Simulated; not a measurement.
## CsGeBr3: energy from the work of forces and stress

```
Cs Ge Br
1.0
     3.96928    2.29167    3.33497
    -3.96928    2.29167    3.33497
     0.00000   -4.58333    3.33497
Cs Ge Br
1 1 3
Direct
  0.00130 0.00130 0.00130
  0.47708 0.47708 0.47708
  0.02867 0.50547 0.50547
  0.50547 0.50547 0.02867
  0.50547 0.02867 0.50547
```

All numbers below come from an electronic-structure code, DFT PBE, scalar-relativistic, plane waves, PAW.

Settings: cutoff 420 eV, Γ-centred mesh 6×6×6 on the computed 5-atom cell, Gaussian smearing of 0.02 eV; no spin polarisation.

At the start the stress (GPa, compression positive, xx yy zz yz xz xy) is 0.88 0.88 0.86 0.00 0.00 0.00 and the forces (eV/Å) are Cs1 (0.00, 0.00, 0.00); Ge2 (0.00, 0.00, 0.22); Br3 (-0.11, -0.06, -0.07); Br4 (0.00, 0.13, -0.07); Br5 (0.11, -0.06, -0.07). Each variant moves atoms by u and then strains the cell by ε, so an atom ends at (r + u)(1 + ε); shears are tensor components, each standing twice in ε. The starting volume is 182.01 Å³.

Variant 1: strain (xx yy zz yz xz xy, %) -6.67 1.49 3.18 -2.35 -1.43 3.81, moves (Å) Cs1 (0.010, 0.022, -0.017); Ge2 (0.016, -0.007, -0.009); Br3 (-0.004, -0.026, 0.010); Br4 (-0.042, 0.011, 0.013); Br5 (0.019, 0.001, 0.004). There the stress is 3.62 0.92 1.29 1.12 -0.31 -0.83 GPa and the forces (eV/Å) are Cs1 (-0.04, -0.02, -0.01); Ge2 (-0.21, 0.44, 0.37); Br3 (-0.33, -0.07, -0.12); Br4 (-0.02, -0.04, 0.04); Br5 (0.60, -0.31, -0.28).

Variant 2: strain (xx yy zz yz xz xy, %) 1.42 1.25 -0.16 0.42 -0.73 -0.15, moves (Å) Cs1 (-0.091, 0.053, 0.096); Ge2 (0.076, -0.044, -0.049); Br3 (0.052, 0.005, -0.054); Br4 (0.021, -0.047, -0.054); Br5 (-0.058, 0.033, 0.062). There the stress is 1.52 1.10 1.28 0.26 -0.45 -0.36 GPa and the forces (eV/Å) are Cs1 (0.04, -0.02, -0.04); Ge2 (-0.59, 0.34, 0.69); Br3 (-0.15, -0.07, -0.06); Br4 (-0.01, 0.17, -0.06); Br5 (0.72, -0.41, -0.54).

Variant 3: strain (xx yy zz yz xz xy, %) 1.11 2.35 2.86 0.50 -0.91 -0.47, moves (Å) Cs1 (-0.294, -0.044, -0.098); Ge2 (0.089, 0.176, 0.228); Br3 (0.236, -0.146, -0.094); Br4 (-0.050, 0.079, -0.128); Br5 (0.019, -0.066, 0.092). There the stress is -0.64 -1.27 -1.70 -0.28 0.07 0.15 GPa and the forces (eV/Å) are Cs1 (0.14, 0.00, 0.04); Ge2 (0.10, -0.16, -0.54); Br3 (-0.27, 0.18, 0.04); Br4 (0.02, -0.25, 0.36); Br5 (0.02, 0.23, 0.09).

Variant 4: strain (xx yy zz yz xz xy, %) 1.15 -1.10 -0.67 1.16 -2.00 -1.96, moves (Å) Cs1 (0.013, -0.007, 0.009); Ge2 (-0.043, 0.025, 0.006); Br3 (0.013, -0.008, -0.019); Br4 (0.013, -0.007, -0.019); Br5 (0.004, -0.002, 0.023). There the stress is 0.77 1.61 1.17 -0.51 0.88 0.72 GPa and the forces (eV/Å) are Cs1 (-0.01, 0.00, 0.00); Ge2 (0.36, -0.21, 0.32); Br3 (-0.28, -0.16, -0.16); Br4 (0.00, 0.33, -0.16); Br5 (-0.06, 0.04, 0.01).

Q: Estimate each change of free energy from forces and stresses by the trapezoid rule along the path (r + tu)(1 + tε), t from 0 to 1, and compare with the computed change.

A: The derivative of the energy along the path is −F·u(1 + tε) for the atoms and −V σ(1 + tε)⁻¹ : ε for the cell, with F, σ and V taken at t (σ positive in compression; 1 eV/Å³ = 160.2 GPa). Averaging t = 0 and t = 1 gives, in meV per atom:
```csv
variant,work on atoms,work on cell,sum,computed
1,-0.4,37.7,37.4,35.7
2,23.3,-7.5,15.8,14.0
3,30.3,4.4,34.7,46.9
4,1.7,11.1,12.8,13.1
```

The rule is exact for a quadratic energy surface and overshoots a term ct³ by c/2, so the difference between the last two columns measures the net anharmonic part along the path (terms of opposite sign can cancel, and the finite basis adds a little): 2 to 26 % here. The largest difference belongs to a path far outside the harmonic range.

Cost: 4 timed runs behind this (PBE single point; inputs of 5 atoms) took 15 to 52 s of wall time each, on one thread (processor not recorded). The program was a development build.
